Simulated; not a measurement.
**ScF3 under changes of volume**

One of the cells (16.150 Å³/atom); the others are scaled copies at fixed shape and fractional positions:

```xyz
4
Lattice="4.0125 0.0000 0.0000 0.0000 4.0125 0.0000 0.0000 0.0000 4.0125" Properties=species:S:1:pos:R:3 pbc="T T T"
Sc    0.0000    0.0000    0.0000
F     0.0000    0.0000    2.0062
F     0.0000    2.0062    0.0000
F     2.0062    0.0000    0.0000
```

```yaml
Program: an electronic-structure code
Functional: revPBE
Potentials_or_basis: built-in PAW
Cutoff: "420 eV (not typed: the program's choice for these potentials)"
k_mesh: 7 × 7 × 7
Occupations: fermi-dirac, width 0.05 eV
Spin: no spin polarisation
```

```csv
volume (Å³/atom),energy over the lowest point (meV/atom),pressure (GPa),gap on the mesh (eV)
15.181,76.17,13.6,6.75
15.504,?,?,?
15.827,32.46,8.2,6.53
16.150,18.17,6.0,6.42
16.473,8.26,3.9,6.31
16.796,2.28,2.0,6.21
17.119,0.00,0.3,6.10
```

Question: What does the run at 15.504 Å³/atom give?

Answer: Energy over the lowest point 51.57 meV/atom; pressure 10.8 GPa; gap on the mesh 6.64 eV.

Worked out: A Birch-Murnaghan fit of order 3 (a polynomial in V^(-2/3)) to the other rows has its minimum at 17.18 Å³/atom, just outside them, with B0 = V·E''(V) = 85 GPa and B' = 4.1. It gives 51.64 meV/atom at 15.504 Å³/atom, against the run's 51.57, and -dE/dV = 10.8 GPa, against 10.8. A straight line through the other rows of the gap, of slope -5.4 eV per unit of ln V, gives 6.64 eV, against the run's 6.64.

Energies are extrapolated to zero smearing.

Caveats: odd divisions of the mesh miss points on the zone boundary, where band edges often lie, so the gap on the mesh can be too wide; the PAW data sets come from PBE, with cores solved anew for the run's functional, which leaves a small shift of forces and pressure.

A mesh can miss the band edges.

Timing: 7 timed runs behind this (revPBE single point; inputs of 4 atoms) took 0.69 to 1 s of wall time each (median 0.76 s), on 2 threads of Arm Neoverse V2. Launch command: `dft run input.yaml --threads 2 --pin off --max-ram 5120MiB --backend cpu --events-out ev --progress --plain --runs-dir out`. The hosts were shared, so the times are rough. The program was a development build.
